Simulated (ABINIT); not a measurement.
# TePd in ABINIT: the effect of functional

The system is TePd.

```xyz
4
Lattice="4.1521 0.0000 0.0000 -2.0760 3.5958 0.0000 0.0000 0.0000 5.6719" Properties=species:S:1:pos:R:3 pbc="T T T"
Te    2.0761    1.1986    4.2539
Te    0.0000    2.3972    1.4180
Pd    0.0000    0.0000    2.8359
Pd    0.0000    0.0000    0.0000
```

Alike in all runs:

| Item | Value |
| --- | --- |
| Program | ABINIT 10.8.3 (patched build) |
| Task | band structure |
| Potentials or basis | JTH PAW PBE v2.0 |
| Cutoff | 707 eV |
| k mesh | 7 × 7 × 5 |
| Occupations | fermi-dirac, width 0.05 eV |
| Spin | no spin polarisation |

```tsv
functional	pressure (GPa)
LDA	?
PBEsol	0.2
BLYP	13.0
AM05	-0.1
```

Question: What does the run with functional LDA give?

Answer: Pressure -2.3 GPa.

Caveats: the PAW data sets were made with another functional, which shifts forces and pressure a little.

Run times: 4 timed runs behind this (inputs of 4 atoms) needed 7.5 to 8.7 min of wall time each, on one thread of Arm Neoverse V1. The hosts were shared, so the times are rough.
